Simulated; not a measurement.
This session for the levels without and with spin-orbit coupling of NaBi, space group P4/mmm with the program's Python interface holds a mistake.

The cells in order, each with its output:

```python
import dft
```

```python
FUNCTIONAL = 'lda'
KGRID = (10, 10, 7)
OCCUPATIONS = 'smearing'
TOLERANCE = 1e-09

system = (
    dft.Lattice.from_parameters(3.405204, 3.405204, 4.867139, alpha=90, beta=90, gamma=90)
    .space_group(123, hermann_mauguin='P4/mmm')
    .atom('Na', (0.5, 0.5, 0.5))
    .atom('Bi', (0.0, 0.0, 0.0))
)
```

```python
[site.symbol for site in system.resolved().sites]
```

    ['Na', 'Bi']

```python
setup = system.calculation()
setup = setup.functional(FUNCTIONAL)
setup = setup.basis(38 * dft.Ry)
setup = setup.kpoints(*KGRID)
setup = setup.occupations(OCCUPATIONS)
setup = setup.scf(tolerance=TOLERANCE)
setup = setup.band_table()
for label, variant in (('scalar-relativistic', setup), ('spin-orbit', setup.spin(soc=True))):
    summary = variant.run(threads=1).report
    zero = summary['band_edges_ev'][0] if summary.get('band_edges_ev') else summary['fermi_energy_ev']
    near = [round(e - zero, 3) for e in summary['eigenvalues_ev'][0] if abs(e - zero) < 4]
    print(label)
    print('  band edges (eV):', [round(e, 3) for e in summary.get('band_edges_ev') or []] or 'none reported')
    print('  levels at k =', summary['kpoints_frac'][0], 'within 4 eV of the zero:', near)
```

    Traceback (most recent call last):
      File "<cell 4>", line 5, in <module>
        setup = setup.occupations(OCCUPATIONS)
      ...
    dft.errors.InputError: .occupations('smearing'): not one of fermi_dirac, gaussian, methfessel_paxton, cold, fixed, tetrahedron, tetrahedron_uncorrected, explicit  [scf.occupations.method]

Why does it end like this?

The fault: the smearing's name isn't one that the program knows. Mended:

```diff
--- before
+++ after
@@
 KGRID = (10, 10, 7)
-OCCUPATIONS = 'smearing'
+OCCUPATIONS = 'fermi_dirac'
 TOLERANCE = 1e-09
```

Run as a notebook:

(earlier cells as before)

**Cell 2**
```python
FUNCTIONAL = 'lda'
KGRID = (10, 10, 7)
OCCUPATIONS = 'fermi_dirac'
TOLERANCE = 1e-09

system = (
    dft.Lattice.from_parameters(3.405204, 3.405204, 4.867139, alpha=90, beta=90, gamma=90)
    .space_group(123, hermann_mauguin='P4/mmm')
    .atom('Na', (0.5, 0.5, 0.5))
    .atom('Bi', (0.0, 0.0, 0.0))
)
```

**Cell 3**
```python
[site.symbol for site in system.resolved().sites]
```
Output:
```text
['Na', 'Bi']
```

**Cell 4**
```python
setup = system.calculation()
setup = setup.functional(FUNCTIONAL)
setup = setup.basis(38 * dft.Ry)
setup = setup.kpoints(*KGRID)
setup = setup.occupations(OCCUPATIONS)
setup = setup.scf(tolerance=TOLERANCE)
setup = setup.band_table()
for label, variant in (('scalar-relativistic', setup), ('spin-orbit', setup.spin(soc=True))):
    summary = variant.run(threads=1).report
    zero = summary['band_edges_ev'][0] if summary.get('band_edges_ev') else summary['fermi_energy_ev']
    near = [round(e - zero, 3) for e in summary['eigenvalues_ev'][0] if abs(e - zero) < 4]
    print(label)
    print('  band edges (eV):', [round(e, 3) for e in summary.get('band_edges_ev') or []] or 'none reported')
    print('  levels at k =', summary['kpoints_frac'][0], 'within 4 eV of the zero:', near)
```
Output:
```text
scalar-relativistic
  band edges (eV): none reported
  levels at k = [0.0, 0.0, 0.0] within 4 eV of the zero: [-1.856, 0.522, 3.056, 3.056]
spin-orbit
  band edges (eV): none reported
  levels at k = [0.0, 0.0, 0.0] within 4 eV of the zero: [-2.114, -2.114, 0.49, 0.49, 2.224, 2.224, 3.896, 3.896]
```

Caveats:
- The computed bands are complete only to about 3.7 eV above the Fermi level.
- This cell is a computed structure, which may not be the phase found in nature.
- Levels are Kohn-Sham eigenvalues on this mesh.
- With spin-orbit coupling each level holds one electron and, with inversion or at time-reversal points, comes in pairs; a window in energy can cut a split set.
- Wall time of the script: 31 s on 1 thread of Intel(R) Xeon(R) Platinum 8259CL CPU @ 2.50GHz (Skylake/Cascade Lake), with other jobs on the host, peak memory 0.72 GiB.
